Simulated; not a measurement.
**Calculation log, SrCd (Pm-3m) (elastic constants by finite strains)**

Method: r²SCAN, all-electron LAPW, scalar-relativistic.

The cell comes from a PAW relaxation under the same functional.

Command:

```sh
dft run input.yaml --threads 1 --pin off --max-ram 2560MiB --backend cpu --events-out ev --progress --plain --runs-dir out
```

input.yaml:

```yaml
crystal:
  lattice:
    - [4.04362089773, 0.0, 0.0]
    - [0.0, 4.04362089773, 0.0]
    - [0.0, 0.0, 4.04362089773]
  atoms:
    - { symbol: Sr, position: [0.5, 0.5, 0.5] }
    - { symbol: Cd, position: [0.0, 0.0, 0.0] }
kpoints:
  mp_grid: { grid: [10, 10, 10] }
scf:
  occupations: { method: fermi_dirac, width: 0.1 }
hamiltonian:
  xc: r2scan
  pseudopotentials: { kind: all_electron, lapw: { basis_error: 0.001 } }
elastic:
  mode: relaxed_ion
  stencil: two_point
  amplitude: 0.008
```

Output:

```
Warning: RAYON_NUM_THREADS=1 ignored (pool sized by the plan → 1); use --threads N
LAPW: plane waves up to 6.141 Å⁻¹, error target 1.0e-3 eV per atom; small_component_spin mean_spin; Sr in spheres of 1.613 Å, 26 of its electrons in bands, Dirac shells []; Cd in spheres of 1.784 Å, 20 of its electrons in bands, ...
Engine: dft, x86_64-unknown-linux-gnu
Pseudopotentials: kind: all_electron
Pseudopotential: Sr, LAPW, valence charge 26, lapw/all_electron/scalar/gaussian/Sr, Koelling and Harmon's equation, gaussian nucleus
Pseudopotential: Cd, LAPW, valence charge 20, lapw/all_electron/scalar/gaussian/Cd, Koelling and Harmon's equation, gaussian nucleus
Functional definition: r2SCAN
  parameter k0 = 0.174
  parameter k1 = 0.065
  parameter a1 = 4.9479
  exchange = r2scan_x(k0 = k0, k1 = k1, a1 = a1)
  correlation = r2scan_c
Crystal: 2 atoms, lattice volume = 66.117 Å³
Basis set: ecut = 143.680552632086 eV, 251 PW (Γ), exchange–correlation at level 3
Bands: 28, of which v1, the nominal top of the filled ones, is band 23 counted from 1 (22 counted from 0)
Symmetry: 48 space group operations
Space group: Pm-3m (ITA 221), of the structure as read, at distance tolerance 4.0e-5 Å
k-points: 56 of 1000
Non-local potential: Sr, projectors of the file, none
Non-local potential: Cd, projectors of the file, none
Initial density: superposition of atomic densities (chi_scale 0.1, normalization cell, long waves kept (reshape's long-wave potential 0.00 eV rms))
Initial wavefunctions: plane waves of lowest kinetic energy (no species holds an atomic orbital)
Functional: x = r2scan, c = r2scan; τ floored in thin density (d = 2e-4 eV/Å³)
iter 1 solved again at ethr=3.81e-5 eV; its pass at ethr=1.00e-1 eV (dr2=1.75e-2 eV) is discarded
SCF iter   1: F=—  HF=-238791.077434 eV  |F-HF|=—  |Δ(HF+E_count)|=         —  Δρ=5.30e-3  dr2=1.75e-2  dr2_τ=7.98e-2  ethr=3.81e-5  ⟨swp⟩=3.4  Hψ=10292  notcnv=0
[... 122 lines left out ...]
--- Forces (eV/Å), atoms counted from 1 ---
  atom   1  Sr     0.00000000     0.00000000     0.00000000
  atom   2  Cd    -0.00000000     0.00000000    -0.00000000
  max |Σ_I F_I| component: 1.79e-31 eV/Å
--- Stress (GPa, compression-positive) ---
        0.021457       0.000000       0.000000
        0.000000       0.021457       0.000000
        0.000000       0.000000       0.021457
  P = ⅓ Tr σ = 0.0215 GPa (0.215 kbar)
--- Elastic constants: 2 strain directions × 2 members + reference (group order 48) ---
  dense FFT box of the reference and of every strained cell: 16×16×16
  strains applied: 11, 23; error gains: componentwise 1.00 (the most a stress slope's error grows in a printed constant), spectral 1.73 (1 for all six strains in a standard setting)
  C = ∂σ_k/∂η_j (tension-positive GPa; Voigt order 11 22 33 23 13 12):
        43.716     18.453     18.453     -0.000     -0.000     -0.000
        18.453     43.716     18.453     -0.000     -0.000     -0.000
        18.453     18.453     43.716     -0.000     -0.000     -0.000
         0.000      0.000      0.000     21.419     -0.000     -0.000
         0.000      0.000     -0.000      0.000     21.419      0.000
        -0.000     -0.000     -0.000      0.000      0.000     21.419
  reference stress σ⁰ (GPa):     -0.021     -0.021     -0.021      0.000      0.000     -0.000
  no Pulay correction (none for the plane-wave cutoff is built on LAPW): the batch's stresses and constants are at fixed plane waves
  C* (energy form; C + prestress term) asymmetry max|C*_kj − C*_jk| = 7.105e-15 GPa — a small one proves nothing (zero by symmetry where the batch's group is 432, −43m or m−3m); a large one is finite-difference/SCF noise where ...
  moduli (Voigt/Reuss/Hill, GPa): K = 26.87/26.87/26.87   G = 17.90/16.76/17.33   E = 42.79   ν = 0.235
  mechanically stable: yes (min eigenvalue of sym C = 21.42 GPa)
  where every solve meets its electron count the energy-path curvature estimates C_jj along a normal strain and C_jj − ¼(σ⁰_aa + σ⁰_bb) along a shear (ab), closely only under elastic.basis: deformed
  strain η (Voigt 11):  stress-route row diagonal C_11 = 43.72 GPa, energy-path curvature d²(F+E_count)/dδ²/Ω₀ = 43.72 GPa
         δ    σ_11 (GPa)             F (eV)   n_scf  n_hpsi   n_pw
    -8.000e-3      -0.3761     -238791.1464403      13  173363    280   relax 0 steps, max|allowed force component| 5.24e-32 eV/Å
     8.000e-3       0.3233     -238791.1465930      13  173437    280   relax 0 steps, max|allowed force component| 7.40e-32 eV/Å
  strain η (Voigt 23):  stress-route row diagonal C_44 = 21.42 GPa, energy-path curvature d²(F+E_count)/dδ²/Ω₀ = 21.43 GPa
         δ    σ_23 (GPa)             F (eV)   n_scf  n_hpsi   n_pw
    -8.000e-3      -0.1713     -238791.1468110      11  215682    280   relax 0 steps, max|allowed force component| 9.86e-32 eV/Å
     8.000e-3       0.1713     -238791.1468110      11  215470    280   relax 0 steps, max|allowed force component| 2.47e-32 eV/Å
```

The run converged.

**Elastic constants**

Elastic constants of a crystal by Kohn-Sham DFT: slopes of the stress over finite engineering strains of the given cell, Voigt indices, Cartesian axes as in the input.

- Pressure at rest: 0.021 GPa
- Least elastic eigenvalue: 21.42 GPa
- Elastically stable: yes

```
index  elastic (GPa)
   11          43.72
   12          18.45
   44          21.42
```

**Elastic moduli**

Hill averages of a grain aggregate, Debye temperature from the mean sound speed over directions.

```json
{
  "Bulk modulus": "26.87 GPa",
  "Shear modulus": "17.33 GPa",
  "Young modulus": "42.79 GPa",
  "Poisson ratio": "0.2346",
  "Bulk over shear modulus": "1.551",
  "Elastic anisotropy index": "0.3425",
  "Least young modulus": "32.76 GPa",
  "Largest young modulus": "50.77 GPa",
  "Longitudinal sound speed": "3154 m/s",
  "Transverse sound speed": "1857 m/s",
  "Elastic debye temperature": "189.9 K",
  "Linear compressibility (x, y, z)": "12.4, 12.4, 12.4 1/TPa",
  "Zener ratio": "1.696",
  "Cauchy pressure": "-2.97 GPa"
}
```

### Strained cells

Stress of each strained cell less that at rest, tension positive.

| strain component | strain | stress xx (GPa) | stress yy (GPa) | stress zz (GPa) | stress yz (GPa) | stress xz (GPa) | stress xy (GPa) | relaxation steps |
| --- | --- | --- | --- | --- | --- | --- | --- | --- |
| xx | -0.008 | -0.3546 | -0.1511 | -0.1511 | 0 | 0 | 0 | 0 |
| xx | 0.008 | 0.3448 | 0.1442 | 0.1442 | 0 | 0 | 0 | 0 |
| yz | -0.008 | -0.0035 | -0.0007 | -0.0007 | -0.1714 | 0 | 0 | 0 |
| yz | 0.008 | -0.0035 | -0.0007 | -0.0007 | 0.1714 | 0 | 0 | 0 |

Caveats: responses of metals move with mesh and smearing.

Time and hardware: 2.1 min on 1 thread of Intel(R) Xeon(R) Platinum 8488C (Sapphire Rapids), with other jobs on the host, peak memory 0.8 GiB.
